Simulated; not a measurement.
**NbTl3S4: ab initio molecular dynamics**

This session takes NbTl3S4 and sets out to follow short trajectories in a supercell.

Computed with an electronic-structure code (DFT PBE+D3(BJ), scalar-relativistic, plane waves, PAW, unless a step's input says otherwise).

## (1) Starting point

Symmetry: I-43m, No. 217, cubic system. Conventional cell: a = 7.741 Å, b = 7.741 Å, c = 7.741 Å, α = 90.00°, β = 90.00°, γ = 90.00°. Around Nb (site symmetry -43m) lie 4 S at 2.29 Å. Tl (site symmetry -42m) is surrounded by 4 S at 3.16 Å. S (site symmetry 3m) is surrounded by 1 Nb at 2.29 Å and 3 Tl at 3.16 Å.

Coordinates:

```cif
data_structure
_symmetry_space_group_name_H-M 'I-43m'
_symmetry_Int_Tables_number 217
_cell_length_a 7.7408
_cell_length_b 7.7408
_cell_length_c 7.7408
_cell_angle_alpha 90.000
_cell_angle_beta 90.000
_cell_angle_gamma 90.000
_cell_volume 463.83
loop_
_atom_site_label
_atom_site_type_symbol
_atom_site_symmetry_multiplicity
_atom_site_Wyckoff_symbol
_atom_site_fract_x
_atom_site_fract_y
_atom_site_fract_z
_atom_site_occupancy
Nb1 Nb 2 a 0.00000 0.00000 0.00000 1
Tl1 Tl 6 b 0.50000 0.00000 0.00000 1
S1 S 8 c 0.82891 0.17109 0.17109 1
```

Source of the structure: the Materials Project (structure only).

## (2) Quick check of gap, pressure and forces

Input file input.yaml:

```yaml
crystal:
  lattice:
    - [-3.87040962, 3.87040962, 3.87040962]
    - [3.87040962, -3.87040962, 3.87040962]
    - [3.87040962, 3.87040962, -3.87040962]
  atoms:
    - { symbol: Nb, position: [0.0, 0.0, 0.0] }
    - { symbol: Tl, position: [0.0, 0.5, 0.5] }
    - { symbol: Tl, position: [0.5, 0.0, 0.5] }
    - { symbol: Tl, position: [0.5, 0.5, 0.0] }
    - { symbol: S, position: [0.34217077, 0.0, 0.0] }
    - { symbol: S, position: [0.0, 0.34217077, 0.0] }
    - { symbol: S, position: [0.0, 0.0, 0.34217077] }
    - { symbol: S, position: [0.65782923, 0.65782923, 0.65782923] }
basis:
  ecutwfc: 420
kpoints:
  mp_grid: { grid: [4, 4, 4] }
hamiltonian:
  xc: pbe
  dispersion: d3bj
scf:
  occupations: { method: gaussian, width: 0.1 }
output:
  forces: true
  stress: true
  eigenvalues: true
```

On the command line:

```bash
dft run input.yaml --threads 4 --pin off --max-ram 5120MiB --backend cpu --events-out ev --progress --plain --runs-dir out
```

Output (excerpt; [...] marks lines left out):

```text
[...]
SCF converged after 7 iterations
Free energy (F): -42500.667678 eV
[...]
E sigma→0 (E₀):  -42500.667678 eV
Fermi energy:    6.377588 eV
[...]
--- Forces (eV/Å), atoms counted from 1 ---
  atom   1  Nb    -0.00000000    -0.00000000    -0.00000000
  atom   2  Tl    -0.00000000    -0.00000000     0.00000000
  atom   3  Tl    -0.00000000    -0.00000000    -0.00000000
  atom   4  Tl    -0.00000000     0.00000000    -0.00000000
  atom   5  S      0.05034578    -0.05034578    -0.05034578
  atom   6  S     -0.05034578     0.05034578    -0.05034578
  atom   7  S     -0.05034578    -0.05034578     0.05034578
  atom   8  S      0.05034578     0.05034578     0.05034578
[...]
--- Stress (GPa, compression-positive) ---
       -0.757616       0.000000      -0.000000
       -0.000000      -0.757616      -0.000000
       -0.000000      -0.000000      -0.757616
  P = ⅓ Tr σ = -0.7576 GPa (-7.576 kbar)
--- Band table (eV; the first three rows and the last of 8) ---
[...]
```

It took 2 s on 4 threads of Arm Neoverse V1, shared host; peak memory 0.55 GiB.

No relaxation comes first: the listed cell is the starting point.

## (3) The perfect supercell on the trajectory's mesh

Input file input.yaml:

```yaml
crystal:
  lattice:
    - [7.74081924, 0.0, 0.0]
    - [0.0, 7.74081924, 0.0]
    - [0.0, 0.0, 7.74081924]
  atoms:
    - { symbol: Nb, position: [0.0, 0.0, 0.0] }
    - { symbol: Nb, position: [0.5, 0.5, 0.5] }
    - { symbol: Tl, position: [0.5, 0.0, 0.0] }
    - { symbol: Tl, position: [0.0, 0.5, 0.5] }
    - { symbol: Tl, position: [0.0, 0.5, 0.0] }
    - { symbol: Tl, position: [0.5, 0.0, 0.5] }
    - { symbol: Tl, position: [0.0, 0.0, 0.5] }
    - { symbol: Tl, position: [0.5, 0.5, 0.0] }
    - { symbol: S, position: [0.828914615, 0.171085385, 0.171085385] }
    - { symbol: S, position: [0.328914615, 0.671085385, 0.671085385] }
    - { symbol: S, position: [0.171085385, 0.828914615, 0.171085385] }
    - { symbol: S, position: [0.671085385, 0.328914615, 0.671085385] }
    - { symbol: S, position: [0.171085385, 0.171085385, 0.828914615] }
    - { symbol: S, position: [0.671085385, 0.671085385, 0.328914615] }
    - { symbol: S, position: [0.328914615, 0.328914615, 0.328914615] }
    - { symbol: S, position: [0.828914615, 0.828914615, 0.828914615] }
  symmetry: { detect: false }
basis:
  ecutwfc: 420
kpoints:
  mp_grid: { grid: [2, 2, 2], shift: [0.5, 0.5, 0.5] }
hamiltonian:
  xc: pbe
  dispersion: d3bj
scf:
  occupations: { method: gaussian, width: 0.1 }
output:
  forces: true
  stress: true
  eigenvalues: true
```

On the command line:

```bash
dft run input.yaml --threads 4 --pin off --max-ram 5120MiB --backend cpu --events-out ev --progress --plain --runs-dir out
```

Output (excerpt; [...] marks lines left out):

```text
Warning: RAYON_NUM_THREADS=4 ignored (pool sized by the plan → 4); use --threads N
[...]
Pseudopotentials: kind: paw
Pseudopotential: Nb, paw, valence charge 13, recommended cutoff 420 eV (normal), Nb.paw
Pseudopotential: Tl, paw, valence charge 13, recommended cutoff 420 eV (normal), Tl.paw
Pseudopotential: S, paw, valence charge 6, recommended cutoff 420 eV (normal), S.paw
Functional definition: PBE
[...]
Crystal: 16 atoms, lattice volume = 463.832 Å³
Basis set: ecut = 420 eV, 9045 PW (Γ), exchange–correlation on 108×108×108 points (8 copies of the dense FFT grid, shifted against one another)
Bands: 92, of which v1, the nominal top of the filled ones, is band 76 counted from 1 (75 counted from 0)
Symmetry: 1 space group operations
k-points: 4 of 8 (time reversal used)
[...]
SCF iter   1: F=—  HF=-85001.352509 eV  |F-HF|=—  |Δ(HF+E_count)|=         —  Δρ=1.44e-3  dr2=1.88e-2  ethr=1.77e-3  ⟨swp⟩=6.0  Hψ=1260  notcnv=0
[...]
SCF iter   7: F=-85001.356368 eV  HF=-85001.356368 eV  |F-HF|=1.51e-8  |Δ(HF+E_count)|=   6.07e-8  Δρ=2.51e-6  dr2=4.83e-8  ethr=6.58e-11  ⟨swp⟩=7.0  Hψ=1452  notcnv=0
WARN: dispersion: an atom stands within reach of a switch of its C6 between two reference coordination numbers of its element: through that C6 alone, e_disp changes by 0.025 eV or more while the distances to its neighbours run over a stretch of 0.05 Å that contains this geometry (sites [...]
SCF converged after 7 iterations
Free energy (F): -85001.356368 eV
[...]
E sigma→0 (E₀):  -85001.356368 eV
Fermi energy:    6.353061 eV
[...]
--- Forces (eV/Å), atoms counted from 1 ---
  atom   1  Nb     0.00000019    -0.00000006    -0.00000114
  atom   2  Nb    -0.00000042    -0.00000006    -0.00000049
  atom   3  Tl     0.00000007     0.00000007     0.00000022
  atom   4  Tl     0.00000019    -0.00000017    -0.00000012
  atom   5  Tl     0.00000001     0.00000022     0.00000032
  atom   6  Tl     0.00000008    -0.00000015    -0.00000020
  atom   7  Tl    -0.00000009     0.00000005    -0.00000012
  atom   8  Tl     0.00000003     0.00000015     0.00000003
[...]
--- Stress (GPa, compression-positive) ---
       -0.778869      -0.000001      -0.000000
       -0.000001      -0.778869       0.000000
       -0.000000       0.000000      -0.778869
  P = ⅓ Tr σ = -0.7789 GPa (-7.789 kbar)
--- Band table (eV) ---
[...]
```

It took 5.1 s on 4 threads of Arm Neoverse V1, shared host; peak memory 1.1 GiB.

## (4) Dynamics at 1200 K

29 steps of 1.5 fs with a Langevin thermostat, velocities drawn for 1200 K, at 1.04 times the reference volume.

input.yaml: that of step 3 with these lines changed.

```diff
@@ -2,5 +2,5 @@
   lattice:
-    - [7.74081924, 0.0, 0.0]
-    - [0.0, 7.74081924, 0.0]
-    - [0.0, 0.0, 7.74081924]
+    - [7.8426838063, 0.0, 0.0]
+    - [0.0, 7.8426838063, 0.0]
+    - [0.0, 0.0, 7.8426838063]
   atoms:
@@ -22,3 +22,2 @@
     - { symbol: S, position: [0.828914615, 0.828914615, 0.828914615] }
-  symmetry: { detect: false }
 basis:
@@ -31,3 +30,5 @@
 scf:
-  occupations: { method: gaussian, width: 0.1 }
+  occupations: { method: fermi_dirac, width: 0.1034 }
+  lower_state_search: "off"
+  convergence: { dr2_threshold: 1.0e-07 }
 output:
@@ -35,2 +36,9 @@
   stress: true
-  eigenvalues: true
+md:
+  timestep: 1.5
+  n_steps: 29
+  ensemble: nvt_langevin
+  temperature: 1200.0
+  initial_velocities: maxwell_boltzmann
+  seed: 71015
+  friction: 0.005
```

On the command line:

```bash
dft run input.yaml --threads 4 --pin off --max-ram 5120MiB --backend cpu --events-out ev --progress --plain --runs-dir out
```

Output (excerpt; [...] marks lines left out):

```text
Warning: md: disabling space-group detection — thermal motion breaks the input geometry's symmetry, so no spatial operation reduces the k-mesh or symmetrises the density; time reversal is kept, so that k and −k are solved as one point where they differ and the mesh holds both, and exact [...]
Warning: output.stress: scf.convergence.dr2_threshold = 1e-7 eV (the SCF's general default) is looser than the 1.6e-9 eV advised for a printed stress (1e-10 eV for each atom of the cell: 16). What an SCF threshold leaves in a stress goes as its square root, and in the free energy as the [...]
Warning: RAYON_NUM_THREADS=4 ignored (pool sized by the plan → 4); use --threads N
[...]
[... 5 set-up lines as earlier in the session ...]
[...]
Crystal: 16 atoms, lattice volume = 482.385 Å³
Basis set: ecut = 420 eV, 9435 PW (Γ), exchange–correlation on 108×108×108 points (8 copies of the dense FFT grid, shifted against one another)
Bands: 92, of which v1, the nominal top of the filled ones, is band 76 counted from 1 (75 counted from 0)
[... 1 set-up line as earlier in the session ...]
k-points: 4 of 8 (time reversal used)
[...]
SCF iter   1: F=—  HF=-85001.274431 eV  |F-HF|=—  |Δ(HF+E_count)|=         —  Δρ=1.41e-3  dr2=2.20e-2  ethr=1.77e-3  ⟨swp⟩=6.0  Hψ=1260  notcnv=0
[...]
WARN: dispersion: an atom stands within reach of a switch of its C6 between two reference coordination numbers of its element: through that C6 alone, e_disp changes by 0.025 eV or more while the distances to its neighbours run over a stretch of 0.05 Å that contains this geometry (sites [...]
md step     0: t =     0.00 fs  T =  1125.0 K  F+E_penalty+E_count = -85001.27761028 eV  E_kin = 2.326680 eV  P_inst = 0.2014 GPa  (7 SCF iters)
[...]
md step     1: t =     1.50 fs  T =  1131.6 K  F+E_penalty+E_count = -85001.29256622 eV  E_kin = 2.340412 eV  P_inst = 0.3404 GPa  (6 SCF iters)
[...]
```

## (5) The log goes on: dynamics (nvt_langevin) at 1200 K, volume x 1.04

The log, continued (excerpt; [...] marks lines left out):

```text
SCF iter   1: F=—  HF=-85001.297346 eV  |F-HF|=—  |Δ(HF+E_count)|=         —  Δρ=7.70e-4  dr2=6.26e-3  ethr=5.00e-6  ⟨swp⟩=2.8  Hψ=1779  notcnv=0
[...]
WARN: dispersion: an atom stands within reach of a switch of its C6 between two reference coordination numbers of its element: through that C6 alone, e_disp changes by 0.025 eV or more while the distances to its neighbours run over a stretch of 0.05 Å that contains this geometry (sites [...]
md step     2: t =     3.00 fs  T =  1182.0 K  F+E_penalty+E_count = -85001.29692146 eV  E_kin = 2.444571 eV  P_inst = 0.4958 GPa  (6 SCF iters)
[...]
md step     9: t =    13.50 fs  T =   943.5 K  F+E_penalty+E_count = -85001.03198562 eV  E_kin = 1.951217 eV  P_inst = 1.3603 GPa  (4 SCF iters)
[...]
md step    16: t =    24.00 fs  T =   965.0 K  F+E_penalty+E_count = -85000.69853602 eV  E_kin = 1.995721 eV  P_inst = 1.7285 GPa  (4 SCF iters)
[...]
md step    29: t =    43.50 fs  T =   541.2 K  F+E_penalty+E_count = -85000.25317688 eV  E_kin = 1.119386 eV  P_inst = 0.1508 GPa  (6 SCF iters)
SCF converged after 6 iterations
Free energy (F): -85000.253177 eV
[...]
E sigma→0 (E₀):  -85000.253135 eV
Entropy (-TS):   -0.000085 eV (-0.005 meV/atom)
Fermi energy:    5.943974 eV
[...]
--- Forces (eV/Å), atoms counted from 1 ---
  atom   1  Nb     0.35244964     0.44204641    -1.18627311
  atom   2  Nb     0.71630647    -0.67677432    -0.10897147
  atom   3  Tl    -0.35230169    -0.05094248    -0.02271456
  atom   4  Tl     0.23823348     0.18378823    -0.18102819
  atom   5  Tl     0.41120414    -0.05050399     0.07595288
  atom   6  Tl    -0.25304040     0.95208385     0.09379279
  atom   7  Tl    -0.25375315     0.00274288     0.22715523
  atom   8  Tl    -0.01765150     0.11803666    -0.14733473
[...]
--- Stress (GPa, compression-positive) ---
       -0.178715      -0.230244      -0.454951
       -0.230244      -0.266290       0.216236
       -0.454951       0.216236       0.153871
  P = ⅓ Tr σ = -0.0970 GPa (-0.970 kbar)
--- MD trajectory: 29 steps, t = 0.0 → 43.5 fs ---
  final state: T = 541.2 K   F+E_penalty+E_count = -85000.25317688 eV   E_kin = 1.119386 eV
```

Wall time 2.2 min (4 threads of Arm Neoverse V1, shared host); peak memory 1.2 GiB.

## (6) Along the run

Step by step (energy changes from step 0; pressure with its kinetic part):

```csv
time (fs),T (K),potential (meV/atom),pressure (GPa)
0.0,1125,0.0,0.2
1.5,1132,-0.9,0.3
3.0,1182,-1.2,0.5
4.5,1146,-0.7,0.6
6.0,1128,0.6,0.7
7.5,1089,2.7,0.8
9.0,1025,5.2,0.9
10.5,1079,8.3,1.1
12.0,972,11.8,1.2
13.5,944,15.4,1.4
15.0,965,18.7,1.5
16.5,1000,22.2,1.6
18.0,962,25.7,1.7
19.5,970,28.9,1.7
21.0,972,31.6,1.8
22.5,960,34.0,1.8
24.0,965,36.2,1.7
25.5,948,38.1,1.7
27.0,874,39.7,1.5
28.5,820,41.4,1.4
30.0,787,42.9,1.3
31.5,789,44.4,1.3
33.0,783,46.0,1.2
34.5,800,48.0,1.1
36.0,786,50.3,0.9
37.5,782,52.8,0.8
39.0,698,55.5,0.6
40.5,598,58.4,0.4
42.0,558,61.2,0.3
43.5,541,64.0,0.2
```

Frames as positions (Å) and forces (eV/Å):

```xyz
16
Lattice="7.843 0.000 0.000 0.000 7.843 0.000 0.000 0.000 7.843" Properties=species:S:1:pos:R:3:forces:R:3 pbc="T T T" time_fs=28.5 T_K=820
Nb   -0.062   -0.045    0.033    0.555   -0.781   -0.882
Nb    3.932    4.016    3.906   -1.734   -0.781    0.376
Tl    3.947    0.013   -0.042   -0.280   -0.019   -0.009
Tl   -0.067    3.912    3.963    0.356    0.152   -0.144
Tl   -0.039    3.868   -0.019    0.343    0.064    0.078
Tl    3.951   -0.126    3.963   -0.210    0.526    0.065
Tl   -0.011    0.092    3.840   -0.172   -0.064    0.151
Tl    3.981    3.930    0.029   -0.031    0.079   -0.063
S     6.458    1.351    1.105   -0.884    0.880    1.123
S     2.598    5.443    5.205    0.103   -0.653    0.089
S     1.290    6.695    1.495    0.309   -0.457    0.027
S     5.314    2.602    4.952    0.174   -0.421    1.017
S     1.174    1.185    6.442    0.512    0.443   -0.180
S     5.252    5.456    2.909    1.069    0.603   -1.515
S     2.754    2.568    2.508   -0.039    0.470    0.146
S     6.444    6.395    6.654   -0.073   -0.042   -0.281
16
Lattice="7.843 0.000 0.000 0.000 7.843 0.000 0.000 0.000 7.843" Properties=species:S:1:pos:R:3:forces:R:3 pbc="T T T" time_fs=43.5 T_K=541
Nb   -0.099   -0.091    0.059    0.352    0.442   -1.186
Nb    3.883    4.060    3.891    0.716   -0.677   -0.109
Tl    3.952    0.034   -0.067   -0.352   -0.051   -0.023
Tl   -0.093    3.904    3.987    0.238    0.184   -0.181
Tl   -0.053    3.848   -0.026    0.411   -0.051    0.076
Tl    3.977   -0.174    3.968   -0.253    0.952    0.094
Tl   -0.030    0.131    3.815   -0.254    0.003    0.227
Tl    4.004    3.924    0.071   -0.018    0.118   -0.147
S     6.339    1.414    1.024    0.068   -0.056    0.582
S     2.615    5.499    5.129   -0.556   -0.472    0.605
S     1.282    6.708    1.566    0.051   -0.225   -0.452
S     5.345    2.602    4.876   -0.415    0.063    0.847
S     1.169    1.175    6.388   -0.183   -0.345    0.781
S     5.339    5.560    2.976    0.287   -0.559   -1.092
S     2.823    2.583    2.486   -0.467    0.323   -0.015
S     6.346    6.318    6.736    0.374    0.350   -0.007
```

Pair distribution functions g(r) over the second half, up to half the cell's height:

```csv
r (Å),Nb-S,S-Tl,S-S,Nb-Tl
2.05,0.0,0.0,0.0,0.0
2.15,2.1,0.0,0.0,0.0
2.25,24.3,0.0,0.0,0.0
2.35,10.7,0.0,0.0,0.0
2.45,0.0,0.0,0.0,0.0
2.55,0.0,0.0,0.0,0.0
2.65,0.0,0.1,0.0,0.0
2.75,0.0,0.6,0.0,0.0
2.85,0.0,1.4,0.0,0.0
2.95,0.0,2.0,0.0,0.0
3.05,0.0,4.2,0.0,0.0
3.15,0.0,1.4,0.0,0.0
3.25,0.0,2.5,0.0,0.0
3.35,0.0,3.0,0.0,0.0
3.45,0.0,1.9,1.0,0.0
3.55,0.0,2.0,2.4,0.0
3.65,0.0,1.3,2.2,1.6
3.75,0.0,2.2,1.7,2.4
3.85,0.0,2.0,1.5,7.0
```

## (7) Outcome

```
                                                 quantity                        value
               mean temperature, second half (1200 K run)          779 K, spread 130 K
                  mean pressure, second half (1200 K run)                      1.1 GPa
mean potential energy above the perfect cell (1200 K run)                  52 meV/atom
       mean square move, first to last frame (1200 K run)  Nb 0.02, S 0.12, Tl 0.02 Å²
```

What this shows: Over the second half of the 1200 K run the temperature averages 779 K, with a standard deviation of 130 K. Among the stored frames no atom gets farther than 0.5 Å from its first place (drift of the whole removed), against a shortest distance of 2.32 Å, so within this short run the atoms stay near their sites. Runs this short are not equilibrated, so the means are rough. Spin-orbit coupling is left out, which matters for the bands of Tl. Near these geometries the D3 coefficients change with coordination, as the log warns; steps in energy, slope or pressure can stem from that.
